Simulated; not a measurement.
# What settings do to one calculation: Ga started on a Be site next to a Be vacancy in antifluorite Be2C, 23 atoms, charge +1

unnamed code (PAW, plane waves), atoms fixed. The base input:

```yaml
crystal:
  lattice:
    - [8.621276, 0.000000, 0.000000]
    - [0.000000, 4.310638, 0.000000]
    - [0.000000, 0.000000, 4.310638]
  atoms:
    - { symbol: Ga, position: [0.381345, 0.258349, 0.246577] }
    - { symbol: Be, position: [0.875846, 0.246548, 0.258845] }
    - { symbol: Be, position: [0.122292, 0.754332, 0.241903] }
    - { symbol: Be, position: [0.625330, 0.741459, 0.255846] }
    - { symbol: Be, position: [0.127201, 0.246942, 0.736190] }
    - { symbol: Be, position: [0.627186, 0.246455, 0.749508] }
    - { symbol: Be, position: [0.626052, 0.261960, 0.242260] }
    - { symbol: Be, position: [0.378971, 0.735595, 0.764725] }
    - { symbol: Be, position: [0.870885, 0.750876, 0.745482] }
    - { symbol: Be, position: [0.372450, 0.744117, 0.244392] }
    - { symbol: Be, position: [0.877426, 0.740379, 0.233201] }
    - { symbol: Be, position: [0.370637, 0.240963, 0.743782] }
    - { symbol: Be, position: [0.877482, 0.255739, 0.759918] }
    - { symbol: Be, position: [0.124406, 0.744855, 0.751123] }
    - { symbol: Be, position: [0.626141, 0.740784, 0.746673] }
    - { symbol: C, position: [0.004594, 0.996640, 0.990929] }
    - { symbol: C, position: [0.496393, 0.998761, 0.995470] }
    - { symbol: C, position: [0.261431, 0.502282, 0.997616] }
    - { symbol: C, position: [0.746037, 0.491925, 0.004859] }
    - { symbol: C, position: [0.261969, 0.010233, 0.515129] }
    - { symbol: C, position: [0.747719, 0.998609, 0.494137] }
    - { symbol: C, position: [0.999010, 0.496097, 0.497909] }
    - { symbol: C, position: [0.500404, 0.492696, 0.504027] }
kpoints:
  mp_grid: { grid: [2, 2, 2], shift: [0.5, 0.5, 0.5] }
hamiltonian:
  xc: pbesol
total_charge: 1
scf:
  occupations: { method: fermi_dirac, width: 0.01 }
output:
  forces: true
  eigenvalues: true
  populations: true
  charged_corrections: { epsilon: 10 }
```

Command:

```sh
dft run in.yaml --threads 8 --pin off --max-ram 13300MiB --runs-dir r --events-out ev --progress --plain
```

It converged in 8 iterations and 0.8 s of wall time on a shared host; largest force component 3.49 eV/Å. The cutoff was the default, 420 eV. The base isn't a converged reference: it has few k points, and its atoms are unrelaxed. Each run below changes the keys shown and caps the iterations.

```
run                                                                         changed     ending  iterations  free energy less the base (meV per atom)  rms change of forces (eV/Å)  change of pressure (GPa)  wall time (s, shared host)
  1                                                       width 2.0 eV, max_iter 80  converged           9                                    -913.8                        0.327                         –                     1.2 CPU
  2                  ecutrho_ratio 1, dispersion rvv10, max_iter 80, total_charge 2    refused           –                                         –                            –                         –                           –
  3  occupations fixed, ecutrho_ratio 6, xc_grid 3 (2 is the default), max_iter 100  converged          10                                       0.0                        0.000                         –                     0.9 CPU
  4           xc_grid 2 (2 is the default), max_iter 70, k points the Γ point alone  converged          14                                     214.2                        0.733                         –                     0.5 CPU
  5                                 max_iter 50, k points a 2×2×2 mesh centred on Γ  converged          11                                      11.5                        0.221                         –                     0.9 CPU
  6                                                  max_iter 6, dr2_threshold 0.01  converged           5                                       0.0                        0.003                         –                     0.7 CPU
  7                                            initial_magnetization 1, max_iter 60  converged          18                                       0.0                        0.000                         –                       2 CPU
  8      mixing algorithm broyden, accuracy high, dr2_threshold 1e-09, max_iter 100  converged          12                                       0.0                        0.000                         –                     0.8 CPU
```

Task: Which changes leave the result alone, and which of the same physical model moves the forces most?

Result: The forces move by under 0.002 eV/Å in runs 3, 7, 8. Run 4 (xc_grid 2 (2 is the default), max_iter 70, k points the Γ point alone) moves them most among the runs with the same functional, charge and dispersion term, by 0.733 eV/Å.

Task: Why did some runs give no result?

Result: - run 2: inconsistent input (hamiltonian.dispersion, hamiltonian.xc): `dispersion: rvv10` has no transferable b for PBE exchange — Sabatini et al. (2013) fitted b=6.3 to rPW86, and the PBE refits of Peng & Perdew (2017) are task-dependent (b=6.6 S22 / b=10.0 layered). …

Hardware for the timed runs behind this: 8 threads of Intel Xeon 6975P-C. The machines were shared with other jobs. The program was a development build.
